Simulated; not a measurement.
# WS2 with fluorine replacing S: do the settings matter for the field gradients?

Cell: a supercell of WS2 (space group P6_3/mmc) built from a COD entry (the entry's cell lengths or inner coordinates differ somewhat from later room-temperature determinations), with all atoms left at the host's positions.

```yaml
crystal:
  lattice:
    - [6.36000, 0.00000, 0.00000]
    - [-4.77000, 8.26188, 0.00000]
    - [0.00000, 0.00000, 12.50000]
  atoms:
    - { symbol: W, position: [0.16667, 0.22222, 0.25000] }
    - { symbol: W, position: [0.16667, 0.55556, 0.25000] }
    - { symbol: W, position: [0.16667, 0.88889, 0.25000] }
    - { symbol: W, position: [0.66667, 0.22222, 0.25000] }
    - { symbol: W, position: [0.66667, 0.55556, 0.25000] }
    - { symbol: W, position: [0.66667, 0.88889, 0.25000] }
    - { symbol: W, position: [0.33333, 0.11111, 0.75000] }
    - { symbol: W, position: [0.33333, 0.44444, 0.75000] }
    - { symbol: W, position: [0.33333, 0.77778, 0.75000] }
    - { symbol: W, position: [0.83333, 0.11111, 0.75000] }
    - { symbol: W, position: [0.83333, 0.44444, 0.75000] }
    - { symbol: W, position: [0.83333, 0.77778, 0.75000] }
    - { symbol: F, position: [0.16667, 0.22222, 0.62500] }
    - { symbol: S, position: [0.16667, 0.55556, 0.62500] }
    - { symbol: S, position: [0.16667, 0.88889, 0.62500] }
    - { symbol: S, position: [0.66667, 0.22222, 0.62500] }
    - { symbol: S, position: [0.66667, 0.55556, 0.62500] }
    - { symbol: S, position: [0.66667, 0.88889, 0.62500] }
    - { symbol: S, position: [0.33333, 0.11111, 0.12500] }
    - { symbol: S, position: [0.33333, 0.44444, 0.12500] }
    - { symbol: S, position: [0.33333, 0.77778, 0.12500] }
    - { symbol: S, position: [0.83333, 0.11111, 0.12500] }
    - { symbol: S, position: [0.83333, 0.44444, 0.12500] }
    - { symbol: S, position: [0.83333, 0.77778, 0.12500] }
    - { symbol: S, position: [0.16667, 0.22222, 0.87500] }
    - { symbol: S, position: [0.16667, 0.55556, 0.87500] }
    - { symbol: S, position: [0.16667, 0.88889, 0.87500] }
    - { symbol: S, position: [0.66667, 0.22222, 0.87500] }
    - { symbol: S, position: [0.66667, 0.55556, 0.87500] }
    - { symbol: S, position: [0.66667, 0.88889, 0.87500] }
    - { symbol: S, position: [0.33333, 0.11111, 0.37500] }
    - { symbol: S, position: [0.33333, 0.44444, 0.37500] }
    - { symbol: S, position: [0.33333, 0.77778, 0.37500] }
    - { symbol: S, position: [0.83333, 0.11111, 0.37500] }
    - { symbol: S, position: [0.83333, 0.44444, 0.37500] }
    - { symbol: S, position: [0.83333, 0.77778, 0.37500] }
```

Atoms are numbered from 1 in the order listed; like atoms form one site, named after its first atom.

Reference run. Computed with an electronic-structure code: DFT, PBE, plane waves and PAW, scalar-relativistic, 420 eV cutoff, Γ-centred 4×3×2 k-points, Fermi–Dirac smearing 0.01 eV, cell charge +1.

(1) The input is changed as follows: `hamiltonian.xc`: pbe → pbesol; `basis.ecutwfc`: not typed → 450 eV. What happens to V_zz (10²¹ V/m²) and η?

Results:

(1) 

```
site  atom  V_zz reference  η reference  V_zz changed  η changed
  W7     7            31.8         0.74          31.5       0.74
  W8     8            31.3         0.80          31.1       0.80
  W9     9          -17.98         0.16        -17.94       0.15
 W10    10            32.0         0.74          31.8       0.74
 W11    11          -19.79         0.03        -19.84       0.03
   F    13            1.61         0.01          1.49       0.02
 S16    16           -3.92         0.53         -3.95       0.53
 S25    25           -2.84         0.02         -2.89       0.02
 S30    30           -5.46         0.49         -5.47       0.49
 S31    31           -4.59         0.01         -4.64       0.01
 S32    32           -4.61         0.01         -4.66       0.01
 S34    34           -4.58         0.01         -4.63       0.01
```

The largest change of V_zz is on W7, from 31.8 to 31.5. In per cent, |V_zz| changes by -1 to 0 on W, 0 to +2 on S (all sites that start above 2). The table leaves out 23 of the 35 sites, with |V_zz| up to 18.91; their tensors move by 0.05 at most along any direction. The statements above cover all sites. Its pressure is -4 GPa, against 1 GPa in the reference run. SCF iterations: 12 and 13.

On the reference run: The run isn't spin-polarised, and a state with spin may lie lower. The defect repeats with the cell of 36 atoms, so it feels its images: sites between two images don't show the values beside a lone defect, and zeros or small values of η there can come from the images' arrangement. S and W carry a gradient in the pure host already, so the values there aren't the defect's effect alone. The shape of the repeated cell lowers the symmetry of the defect's site from 3m to 1, so η and the spread among like neighbours partly reflect the cell. A uniform background compensates the cell's charge. The defect cell has no gap above 0.1 eV on its mesh, so the values can hang on the smearing and the k-mesh. Without spin–orbit coupling the gradients at and beside W can be off by some per cent, at some sites by far more. The neighbours have not yet relaxed around the defect (largest force 2.0 eV/Å), and relaxing can change the values around it severalfold.

Of two timed runs behind this (inputs of 36 atoms), the shorter took 82 s of wall time and the longer 83 s, on 4 threads of Arm Neoverse V2. Launch command: `dft run input.yaml --threads 4 --pin off --max-ram 8192MiB --backend cpu --events-out ev --progress --plain --runs-dir out`. The machines were shared with other jobs. The program was a development build.
